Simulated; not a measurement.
## GaP: equation of state with r2SCAN+D3(BJ)

GaP:

```
Ga P
1.0
     3.84172    0.00000    0.00000
    -1.92086    3.32703    0.00000
     0.00000    0.00000    6.33293
Ga P
2 2
Direct
  0.33333 0.66667 0.00005
  0.66667 0.33333 0.50005
  0.33333 0.66667 0.37395
  0.66667 0.33333 0.87395
```

Measurements of this composition are mostly on another form, of space group No. 216.

| Property | Result |
| --- | --- |
| Program | unnamed code |
| Task | equation of state |
| Functional | r2SCAN |
| Dispersion | D3(BJ) |
| Potentials or basis | built-in PAW |
| Cutoff | 500 eV |
| Density cutoff | 2000 eV |
| k mesh | 8 × 8 × 4 |
| Occupations | fermi-dirac, width 0.05 eV |
| Spin | no spin polarisation |

| Item | Value |
| --- | --- |
| Equilibrium volume | 19.98 Å³/atom |
| Bulk modulus at fixed shape and positions | 90 GPa |
| Pressure derivative of the bulk modulus | 4.4 |

Energy against volume, from the lowest point:
```
volume (Å³/atom)  energy (meV/atom)
          19.022              13.86
          19.427               4.24
          19.831               0.00
          20.236               0.58
          20.641               5.47
          21.046              14.24
          21.450              26.48
```

All runs of the series together: 50 s on 2 threads of Arm Neoverse V1 (shared host).

Caveat: the cell was scaled at fixed shape and fractional positions, which overstates the stiffness of a crystal with free parameters, most of all of layers and chains; the PAW data sets were made with another functional, which shifts forces and pressure a little.
